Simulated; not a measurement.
ThP: levels along high-symmetry lines

```yaml
crystal:
  lattice:
    - [0.00000, 2.91350, 2.91350]
    - [2.91350, 0.00000, 2.91350]
    - [2.91350, 2.91350, 0.00000]
  atoms:
    - { symbol: Th, position: [0.00000, 0.00000, 0.00000] }
    - { symbol: P, position: [0.50000, 0.50000, 0.50000] }
```

Atoms are numbered in the order listed.

The cell is COD entry 2300553, as deposited and not checked against the literature; nothing was relaxed.

Level of theory: DFT, PBE, all-electron LAPW, Dirac equation with spin-orbit coupling.

The runs use a Γ-centred 11×11×11 k mesh, Fermi–Dirac smearing of 0.08 eV, basis error target 0.25 meV/atom, no spin polarisation.

Points in fractions of the reciprocal vectors of this cell: Γ (0, 0, 0), X (0.5, 0, 0.5), U (0.625, 0.25, 0.625), K (0.375, 0.375, 0.75), L (0.5, 0.5, 0.5), W (0.5, 0.25, 0.75). The path joins them by straight lines in the order Γ–X–U–K–Γ–L–W–X; legs that retrace an earlier one aren't tabulated. Energies are in eV from the Fermi level.

Task: Metal or insulator at this level of theory?

Result: No gap opens: metallic or semimetallic.

Task: Tabulate bands 42 to 47, counted from the lowest band of the run, along the path.

Result: 
| k (1/Å) | point | band 42 | band 43 | band 44 | band 45 | band 46 | band 47 |
| --- | --- | --- | --- | --- | --- | --- | --- |
| 0.00 | Γ | -1.60 | 0.06 | 0.06 | 0.06 | 0.06 | 0.34 |
| 0.22 |  | -1.68 | -0.30 | -0.30 | 0.45 | 0.45 | 0.62 |
| 0.43 |  | -1.72 | -0.98 | -0.98 | 1.20 | 1.20 | 1.31 |
| 0.65 |  | -1.61 | -1.54 | -1.54 | 1.68 | 1.68 | 1.72 |
| 0.86 |  | -1.65 | -1.40 | -1.40 | 1.90 | 1.90 | 1.92 |
| 1.08 | X | -1.31 | -1.26 | -1.26 | 1.98 | 1.98 | 1.99 |
| 1.15 |  | -1.34 | -1.29 | -1.29 | 1.97 | 1.97 | 1.98 |
| 1.23 |  | -1.46 | -1.28 | -1.28 | 1.94 | 1.94 | 1.95 |
| 1.31 |  | -1.62 | -1.13 | -1.13 | 1.90 | 1.90 | 1.90 |
| 1.38 |  | -1.80 | -0.85 | -0.85 | 1.83 | 1.83 | 1.84 |
| 1.46 | U | -1.96 | -0.47 | -0.47 | 1.72 | 1.72 | 1.76 |
| 1.59 |  | -2.04 | -0.12 | -0.12 | 1.40 | 1.40 | 1.87 |
| 1.72 |  | -2.09 | 0.39 | 0.39 | 0.93 | 0.93 | 1.93 |
| 1.86 |  | -2.09 | 0.39 | 0.39 | 0.93 | 0.93 | 1.93 |
| 1.99 |  | -2.04 | -0.12 | -0.12 | 1.40 | 1.40 | 1.87 |
| 2.12 | K | -1.96 | -0.47 | -0.47 | 1.72 | 1.72 | 1.76 |
| 2.35 |  | -2.31 | 0.88 | 0.88 | 1.21 | 1.21 | 1.43 |
| 2.58 |  | -2.39 | 0.60 | 0.60 | 0.99 | 0.99 | 1.63 |
| 2.81 |  | -2.17 | 0.14 | 0.14 | 0.56 | 0.56 | 1.32 |
| 3.03 |  | -1.81 | -0.01 | -0.01 | 0.25 | 0.25 | 0.58 |
| 3.26 | Γ | -1.60 | 0.06 | 0.06 | 0.06 | 0.06 | 0.34 |
| 3.45 |  | -1.91 | 0.04 | 0.04 | 0.23 | 0.23 | 0.41 |
| 3.64 |  | -2.50 | 0.05 | 0.05 | 0.63 | 0.63 | 0.74 |
| 3.82 |  | -3.00 | 0.31 | 0.31 | 1.11 | 1.11 | 1.18 |
| 4.01 |  | -3.32 | 0.76 | 0.76 | 1.49 | 1.49 | 1.53 |
| 4.20 | L | -3.43 | 1.04 | 1.04 | 1.62 | 1.62 | 1.65 |
| 4.35 |  | -3.28 | 0.99 | 0.99 | 1.52 | 1.52 | 1.64 |
| 4.50 |  | -2.89 | 0.85 | 0.85 | 1.22 | 1.22 | 1.72 |
| 4.65 |  | -2.42 | 0.70 | 0.70 | 0.87 | 0.87 | 1.85 |
| 4.81 |  | -2.01 | 0.63 | 0.63 | 0.66 | 0.66 | 1.97 |
| 4.96 | W | -1.86 | 0.62 | 0.62 | 0.63 | 0.63 | 2.02 |
| 5.07 |  | -1.84 | 0.06 | 0.06 | 1.14 | 1.14 | 2.01 |
| 5.18 |  | -1.80 | -0.47 | -0.47 | 1.55 | 1.55 | 2.01 |
| 5.28 |  | -1.73 | -0.92 | -0.92 | 1.81 | 1.81 | 2.00 |
| 5.39 |  | -1.48 | -1.20 | -1.20 | 1.94 | 1.94 | 1.99 |
| 5.50 | X | -1.31 | -1.26 | -1.26 | 1.98 | 1.98 | 1.99 |

Time and hardware: a run of the calculation behind this (2 atoms in its input) took 4.8 min (wall time) on one thread (processor not recorded). The program was a development build.
